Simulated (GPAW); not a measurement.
# Si (P6/mmm) in GPAW: further runs, part 2 of 2

GPAW 26.7.0. The steps go on from the part before.

## (5) Single point, PBE

The input, run.py:

```python
from ase.dft.bandgap import bandgap
from ase.io import read, write
from ase.units import GPa
from gpaw import GPAW, PW

atoms = read('POSCAR')

calc = GPAW(mode=PW(600),
            xc='PBE',
            kpts={'size': (12, 12, 11), 'gamma': True},
            occupations={'name': 'methfessel-paxton', 'order': 0, 'width': 0.013000000000000001},
            nbands=8,
            convergence={'density': 1e-05, 'energy': 1e-05},
            maxiter=150,
            txt='gpaw.txt')
atoms.calc = calc
energy = atoms.get_potential_energy()
forces = atoms.get_forces()
stress = atoms.get_stress()
calc.write('gs.gpw')
write('result.traj', atoms)
print(f'Energy: {energy:.6f} eV')
print('Forces (eV/A):')
print(forces.round(4))
print('Stress (GPa):', (stress / GPa).round(3))
print('Fermi level:', round(calc.get_fermi_level(), 4), 'eV')
print(f'Gap: {bandgap(calc)[0]:.4f} eV, direct: {bandgap(calc, direct=True)[0]:.4f} eV')
```

The input, POSCAR:

```
Si
1.0
    2.6205428149      0.0000000000      0.0000000000
   -1.3102714075      2.2694566494      0.0000000000
    0.0000000000      0.0000000000      2.4663543900
Si
1
Direct
    0.0000000000      0.0000000000      0.0000000000
```

Potentials or basis: GPAW PAW data sets (gpaw-data 1.2.1), pw.

The run is started by

```bash
$ OMP_NUM_THREADS=1 python run.py
```

gpaw.txt:

```text
__  _  _
 | _ |_)|_||  |
 |__||  | ||/\| - 26.7.0

Input parameters:
  mode=PW(ecut=600.0),
  convergence={'density': 1e-05, 'energy': 1e-05},
  kpts=MonkhorstPack(size=(12, 12, 11), gamma=True),
  maxiter=150,
  nbands=8,
  occupations=Occupations(name='methfessel-paxton', order=0, width=0.013000000000000001),
  xc=XC(name='PBE')

Diagonalizing LCAO Hamiltonian
Converting LCAO to pw mode

       Si

Atoms  # Å, Bohr magnetons
|   | symbol |        x |        y |        z |    initial magnetic moments |
|---|--------|----------|----------|----------|-----------------------------|
| 0 |     Si | 0.000000 | 0.000000 | 0.000000 | ( 0.0000,  0.0000,  0.0000) |

Unit cell  # Å
| periodic |         x |        y |        z |  lengths |     angles |
|----------|-----------|----------|----------|----------|------------|
|      yes |  2.620543 | 0.000000 | 0.000000 | 2.620543 |  90.000000 |
|      yes | -1.310271 | 2.269457 | 0.000000 | 2.620543 |  90.000000 |
|      yes |  0.000000 | 0.000000 | 2.466354 | 2.466354 | 120.000000 |

Number of symmetries: 24
Symmetry operations  # r_c * U_cc + t_c -> r_c
|    | kind |            matrix            |
|----|------|------------------------------|
|  0 |  σ   |  1, 1, 0,  0,-1, 0,  0, 0, 1 |
|  1 |  C2  |  1, 1, 0,  0,-1, 0,  0, 0,-1 |
|  2 |  C6  |  1, 1, 0, -1, 0, 0,  0, 0, 1 |
|  3 |  S6  |  1, 1, 0, -1, 0, 0,  0, 0,-1 |
|  4 |  E   |  1, 0, 0,  0, 1, 0,  0, 0, 1 |
|  5 |  σ   |  1, 0, 0,  0, 1, 0,  0, 0,-1 |
|  6 |  σ   |  1, 0, 0, -1,-1, 0,  0, 0, 1 |
|  7 |  C2  |  1, 0, 0, -1,-1, 0,  0, 0,-1 |
|  8 |  σ   |  0, 1, 0,  1, 0, 0,  0, 0, 1 |
|  9 |  C2  |  0, 1, 0,  1, 0, 0,  0, 0,-1 |
| 10 |  C3  |  0, 1, 0, -1,-1, 0,  0, 0, 1 |
| 11 |  S3  |  0, 1, 0, -1,-1, 0,  0, 0,-1 |
| 12 |  C6  |  0,-1, 0,  1, 1, 0,  0, 0, 1 |
| 13 |  S6  |  0,-1, 0,  1, 1, 0,  0, 0,-1 |
| 14 |  σ   |  0,-1, 0, -1, 0, 0,  0, 0, 1 |
| 15 |  C2  |  0,-1, 0, -1, 0, 0,  0, 0,-1 |
| 16 |  σ   | -1, 0, 0,  1, 1, 0,  0, 0, 1 |
| 17 |  C2  | -1, 0, 0,  1, 1, 0,  0, 0,-1 |
| 18 |  C2  | -1, 0, 0,  0,-1, 0,  0, 0, 1 |
| 19 |  i   | -1, 0, 0,  0,-1, 0,  0, 0,-1 |
| 20 |  C3  | -1,-1, 0,  1, 0, 0,  0, 0, 1 |
| 21 |  S3  | -1,-1, 0,  1, 0, 0,  0, 0,-1 |
| 22 |  σ   | -1,-1, 0,  0, 1, 0,  0, 0, 1 |
| 23 |  C2  | -1,-1, 0,  0, 1, 0,  0, 0,-1 |

BZ-sampling:
  Number of BZ points: 1584
  Number of IBZ points: 114

  Monkhorst-Pack size: [12, 12, 11]
  Monkhorst-Pack shift: [0.041666666666666664, 0.041666666666666664, 0.0]

K-points  # in reciprocal-cell coordinates
|     |                                coordinates |     weight |
|-----|--------------------------------------------|------------|
|   0 | ( -0.00000000,  -0.00000000,   0.00000000) | 0.00063131 |
|   1 | ( -0.00000000,  -0.00000000,   0.09090909) | 0.00126263 |
|   2 | ( -0.00000000,  -0.00000000,   0.18181818) | 0.00126263 |
|   3 | ( -0.00000000,  -0.00000000,   0.27272727) | 0.00126263 |
|   4 | ( -0.00000000,  -0.00000000,   0.36363636) | 0.00126263 |
|   5 | ( -0.00000000,  -0.00000000,   0.45454545) | 0.00126263 |
|   6 | (  0.08333333,  -0.00000000,   0.00000000) | 0.00378788 |
|   7 | (  0.08333333,  -0.00000000,   0.09090909) | 0.00757576 |
|   8 | (  0.08333333,  -0.00000000,   0.18181818) | 0.00757576 |
|   9 | (  0.08333333,  -0.00000000,   0.27272727) | 0.00757576 |
| ... |                                            |            |
| 113 | (  0.50000000,   0.50000000,   0.45454545) | 0.00378788 |

Plane wave coefficients: 501
Cutoff: 600.0 eV

Spin-components: 1 (collinear spins)
Bands:           8
Projectors:      5
Spin-degeneracy: 2
Datatype:        complex128

Parallelization:
  kpt:    1
  domain: 1
  band:   1

Density:
  Valence electrons: 4.0
  Components: 1
  Grid points: [15 15 14]
  Charge: 0.0  # |e|

Potential:
  Grid points: [15 15 14]

species:
  Si:
    name:    Silicon
    Z:       14.0
    valence: 4
    core:    10
    charge:  0.0  # [|e|]
    compensation charges:
      type: gauss
      rc: 0.33  # [Å]
      lmax: 2
    cutoffs:
      filter: 1.86  # [Å]
      core: 2.06  # [Å]
    projectors
    | kind |    occ | energy [eV] | rcut [Å] |
    |------|--------|-------------|----------|
    |   3s |  2.000 |     -10.812 |    1.058 |
    |   3p |  2.000 |      -4.081 |    1.058 |
    |    s |        |      16.399 |    1.058 |
    |    p |        |      23.130 |    1.058 |
    |    d |        |       0.000 |    1.058 |

    Using partial waves for Si as LCAO basis

Reference energy: -7886.344250  # eV

eigensolver:
  PPCG
  Converge bands: occupied
  niter=2

density mixing:
  MSR1-Mixer
  Pratt-step length: 0.05
  Maximum mixing coefficient: 0.75
  Old densities: 10
  SVD Regularization: 0.005
  Good broyden scale: 1.0
  Trust region scale: 1.0
  Backstep threshold: 4.0
  History deletion threshold: 6.0
  Fourier metric: weight=20.0, sigma=0.015

occupation numbers:
  Methfessel-Paxton:
    width: 0.0130  # eV
    order: 0

poisson solver:
  ecut: 4800.0  # eV

xc functional:
  name: PBE with 2 nearest neighbor stencil

convergence criteria:
- Maximum integral of absolute [dens]ity change: 1e-05 electrons / valence electron
- Maximum [total energy] change in last 3 cyles: 1e-05 eV / valence electron
- Maximum integral of absolute [eigenst]ate change: 4e-08 eV^2 / valence electron
maximum number of iterations: 150

SCF iterations
|iter     | |      energy | eigst |  dens |
|---------|-|-------------|-------|-------|
|iter:   1| |   -5.072483 | -0.11 |       |
|iter:   2| |   -5.075413 | -3.16 | -1.13 |
|iter:   3| |   -5.091989 | -3.30 | -1.15 |
|iter:   4| |   -5.093950 | -4.08 | -1.64 |
|iter:   5| |   -5.093942 | -6.42 | -2.78 |
|iter:   6| |   -5.093942c| -8.80c| -3.75 |
|iter:   7| |   -5.093942c| -8.67c| -4.19 |
|iter:   8| |   -5.093942c| -9.66c| -5.34c|

Converged in 8 steps
Energy contributions relative to reference atoms: (reference = -7886.344250)

Energy contributions:
  Kinetic:           5.859145
  Coulomb:          -4.148173
  Zero:             -0.019039
  External:          0.000000
  Xc:               -6.785819
  Entropy:          -0.000111
  Spinorbit:         0.000000
  ----------------------------
  Free energy:      -5.093997
  Extrapolated:     -5.093942

dipole moment: (-2.853889, -4.943080, -5.371941)  # |e|*Ang

Fermi level: 8.957
Eigenvalues  # (at kpt = [-0.000, -0.000, 0.000])
| band index |      eig [eV] | occ [0-2] |
|------------|---------------|-----------|
|          0 |        -5.149 |     2.000 |
|          1 |        16.505 |     0.000 |
|          2 |        17.026 |     0.000 |
|          3 |        19.391 |     0.000 |
|          4 |        19.391 |     0.000 |
|          5 |        21.288 |     0.000 |
|          6 |        21.288 |     0.000 |
|          7 |        26.837 |     0.000 |

No gap
No difference between direct/indirect transitions

Forces  # eV/Ang
|        x |       y |       z |
|----------|---------|---------|
| -0.00000 | 0.00000 | 0.00000 |  # Si   0

Stress tensor  # eV/Ang^3
|         x |         y |         z |
|-----------|-----------|-----------|
| -0.011140 | -0.000000 |  0.000000 |
| -0.000000 | -0.011140 |  0.000000 |
|  0.000000 |  0.000000 | -0.044225 |

# Writing to gs.gpw (mode='')
```

Results:

```
Free energy            : -5.0940 eV
Pressure               : 3.6 GPa
Band gap on the k mesh : none (metal or under the smearing width)
```

Stress tensor (GPa, compression positive):
```
1.78 0.00 0.00
0.00 1.78 0.00
0.00 0.00 7.09
```

## (6) Overview

| task | level | potentials or basis | cell | smearing | optimizer | fmax | max steps | convergence | eigensolver | gap on the mesh (eV) | pressure (GPa) | relaxed volume (Å³/atom) |
| --- | --- | --- | --- | --- | --- | --- | --- | --- | --- | --- | --- | --- |
| relaxation of cell and atoms | revPBE | the program's PAW data sets (release 1.2.1) made for this functional, pw | relaxed | fermi-dirac 0.05 eV | LBFGS | 0.01 eV/Å | 100 | density=1e-05 forces=0.0001 | - | none | 0.0 | 15.26 |
| relaxation of cell and atoms | BLYP | PAW data sets generated in the run's folder for this functional, pw | relaxed | fermi-dirac 0.05 eV | FIRE | 0.01 eV/Å | 100 | density=1e-05 forces=0.0001 | davidson | none | 0.0 | 16.35 |
| single point | PBE | GPAW PAW data sets (gpaw-data 1.2.1), pw | as given | gaussian 0.012 eV | - | - | - | - | - | none | 3.6 | - |
| single point | PBE | GPAW PAW data sets (gpaw-data 1.2.1), pw | as given | gaussian 0.013 eV | - | - | - | - | - | none | 3.6 | - |

Alike in all rows: no spin polarisation; k mesh 12 × 12 × 11; cutoff (eV) 600.

Caveats: the real-space grid changes only in steps as the cell moves (some runs).

Absolute energies hang on the potentials; compare differences alone.
